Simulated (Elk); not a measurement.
# HgSe: Fourier components of the all-electron density

```
CELL_PARAMETERS angstrom
0.00000 3.09633 3.09633
3.09633 0.00000 3.09633
3.09633 3.09633 0.00000
ATOMIC_POSITIONS crystal
Hg 0.00000 0.00000 0.00000
Se 0.25000 0.25000 0.25000
```

Atom numbers follow the list: Hg1, Se2.

Conventional cell: a = 6.193 Å, b = 6.193 Å, c = 6.193 Å, α = 90.00°, β = 90.00°, γ = 90.00°. Around Hg (atom 1) lie 4 Se at 2.68 Å. Se (atom 2) has 4 Hg at 2.68 Å as nearest neighbours.

Structure from Materials Project entry mp-820 (possibly hypothetical), not relaxed further.

Spin–orbit coupling is left out, though it moves levels of the heavy atoms by tenths of an eV or more.

Computed with DFT, PBE, all-electron APW+lo, Dirac cores, scalar-relativistic bands (Elk 11.2.3 with local patches).

Numerical set-up: a Γ-centred 9×9×9 k mesh, Fermi–Dirac smearing of 0.0816 eV, R·Kmax = 8 on the mean sphere radius, lmax = 10, no spin polarisation; no run of a second program bears this one out, and levels, gaps and moments can depend on Elk's basis and start.

|F| is in electrons for the cell listed above (2 atoms), for atoms at rest (no thermal factor, no anomalous dispersion); h k l refer to that cell's reciprocal vectors, one member of each set of equal d and |F|.

Question: List the first reflections with d and |F|.

Answer: 
```tsv
h k l	count	d (Å)	sin θ/λ (1/Å)	F modulus (e)
0 1 0	8	3.5753	0.140	78.75
0 1 1	6	3.0963	0.161	42.41
2 1 1	12	2.1894	0.228	91.46
0 1 2	24	1.8672	0.268	67.08
2 0 0	8	1.7877	0.280	37.78
0 2 2	6	1.5482	0.323	80.95
1 -2 0	24	1.4207	0.352	60.51
1 2 3	24	1.3847	0.361	34.48
2 3 3	24	1.2641	0.396	74.01
3 1 3	24	1.1918	0.420	55.73
0 3 0	8	1.1918	0.420	55.72
2 2 4	12	1.0947	0.457	68.70
2 -2 -1	48	1.0467	0.478	52.07
3 -1 0	24	1.0321	0.484	30.37
3 3 0	6	1.0321	0.484	30.38
3 4 1	24	0.9791	0.511	64.41
4 3 4	24	0.9444	0.529	49.10
0 2 4	24	0.9336	0.536	29.03
4 0 0	8	0.8938	0.559	60.83
5 2 2	24	0.8671	0.577	46.60
3 0 4	24	0.8671	0.577	46.60
3 1 -2	24	0.8588	0.582	27.93
2 -3 1	48	0.8275	0.604	57.76
4 5 4	24	0.8062	0.620	44.45
2 4 -1	48	0.8062	0.620	44.45
0 4 4	6	0.7741	0.646	55.08
5 5 3	24	0.7566	0.661	42.58
0 1 5	24	0.7510	0.666	26.22
4 3 -1	24	0.7510	0.666	26.22
3 3 -2	24	0.7298	0.685	52.71
```

Question: What is F(000)?

Answer: The number of electrons in the cell, 114.

Cost: the Elk run behind this (2 atoms in its input) took 94 s on one thread (processor not recorded).
